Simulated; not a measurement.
## Energy ranking of BaF2 structures

Theory: DFT PBE, scalar-relativistic, plane waves, PAW. All cells share a 420 eV cutoff and Γ-centred k meshes spaced at most 0.3 Å⁻¹ (0.19 for metals, 2π included).

All energies are static (0 K, no zero-point motion). Larger cells and other orderings weren't all tried, so the list isn't exhaustive. No run is spin-polarised.

| # | started from | space group | atoms | V (Å³/atom) | ΔE (meV/atom) | gap on mesh (eV) |
| --- | --- | --- | --- | --- | --- | --- |
| 1 | database cell | Fm-3m (No. 225) | 3 | 20.3 | 0 | 6.75 |
| 2 | database cell | Pnma (No. 62) | 12 | 18.6 | 41 | 6.96 |
| 3 | Cu2Sb type, changed | P4/nmm (No. 129) | 6 | 18.8 | 76 | 6.51 |
| 4 | database cell | P6_3/mmc (No. 194) | 6 | 17.7 | 137 | 6.04 |
| 5 | anti-cuprite type | Pn-3m (No. 224) | 6 | 30.6 | 290 | 5.26 |
| 6 | AlB2 type, changed | P6/mmm (No. 191) | 3 | 16.8 | 536 | 3.49 |

The lowest structure: Space group Fm-3m (No. 225), cubic, a = 6.245 Å. Around Ba lie 8 F at 2.70 Å; around F lie 4 Ba at 2.70 Å and 6 F at 3.12 Å. Its energy against the elements is -3.894 eV/atom. Energies over the elements count from the lowest elemental structures computed at the same level (F₂ as a molecule), with no empirical corrections.

```xyz
3
Lattice="0.0000 3.1224 3.1224 3.1224 0.0000 3.1224 3.1224 3.1224 0.0000" Properties=species:S:1:pos:R:3 pbc="T T T"
Ba    0.0000    0.0000    0.0000
F     1.5612    1.5612    1.5612
F     4.6836    4.6836    4.6836
```

The second: Space group Pnma (No. 62), orthorhombic, a = 6.790 Å, b = 4.108 Å, c = 7.988 Å. Around Ba lie 7 F at 2.63–2.80 Å and 2 F at 3.14 Å; around F on Wyckoff site c (4 atoms of the primitive cell) lie 3 Ba at 2.68–2.80 Å; F on Wyckoff site c (4 atoms of the primitive cell) has 4 Ba at 2.63–2.67 Å and 8 F at 3.04–3.37 Å.

(1) Which structure would take over first under pressure, if all were incompressible?

## Answers

(1) Number 2, Pnma (No. 62), has the least ΔE/ΔV: 41 meV/atom over 20.29 − 18.57 Å³/atom, about 3.8 GPa. This crude estimate ignores compression.

Timing: 14 of the runs behind this took 1.3 s to 4.1 min of wall time each (median 12 s), on 1 to 4 threads of various Arm Neoverse and Intel Xeon processors (where recorded). For example: PBE cell relaxation (11 runs), 1.3 s to 4.1 min each on 1 to 4 threads; PBE relaxation (2 atoms), 25 s on one thread. Launch command of the longest: `dft run input.yaml --threads 1 --pin off --max-ram 2560MiB --backend cpu --events-out ev --progress --plain --runs-dir out`. This isn't a like-for-like benchmark. Some hosts were shared with other jobs. The program was a development build.
